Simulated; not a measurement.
Crystal: SrGeO3.

```
CELL_PARAMETERS angstrom
3.85681 0.00000 0.00000
0.00000 3.85681 0.00000
0.00000 0.00000 3.85681
ATOMIC_POSITIONS crystal
Sr 0.00000 0.00000 0.00000
Ge 0.50000 0.50000 0.50000
O 0.00000 0.50000 0.50000
O 0.50000 0.00000 0.50000
O 0.50000 0.50000 0.00000
```

The cell comes from a database or a generator and needn't be the stable form of this composition.

Base run:

```yaml
Program: an electronic-structure code
Functional: r2SCAN
Dispersion: D3(BJ)
Potentials_or_basis: built-in PAW
Cutoff: "500 eV (not typed: the program's choice for these potentials)"
k_mesh: 5 × 5 × 5
Occupations: gaussian, width 0.05 eV
Spin: spin-orbit coupling, no magnetisation
```

Its results: band gap on the k mesh 0.54 eV, indirect (least direct gap 1.13 eV); pressure -9.0 GPa.

Problem. The run is repeated on the same cell with these changes: functional from r2SCAN to LDA; dispersion from D3(BJ) to none; cutoff from 500 eV (not typed: the program's choice for these potentials) to 420 eV (not typed: the program's choice for these potentials). What comes out?

Solution. Band gap on the k mesh none (metal or under the smearing width); pressure -11.8 GPa.

Several settings changed at once, so the effect can't be laid on one alone.

Caveats: the PAW data sets come from PBE, with cores solved anew for the run's functional, which leaves a small shift of forces and pressure; odd divisions of the mesh miss points on the zone boundary, where band edges often lie, so the gap on the mesh can be too wide (some runs); the dispersion damping was fitted for another functional or another form of the correction (some runs).

A k mesh can miss the band edges.

Wall time of the runs with 5 atoms in the input: r2SCAN+D3(BJ) single point with spin-orbit coupling, 7.4 s; LDA band structure with spin-orbit coupling, 21 s. They ran on 2 threads of Arm Neoverse V2. Launch command: `dft run input.yaml --threads 2 --pin off --max-ram 5632MiB --backend cpu --events-out ev --progress --plain --runs-dir out`. Each time covers all that its run computed. The hosts were shared, so the times are rough. The program was a development build.
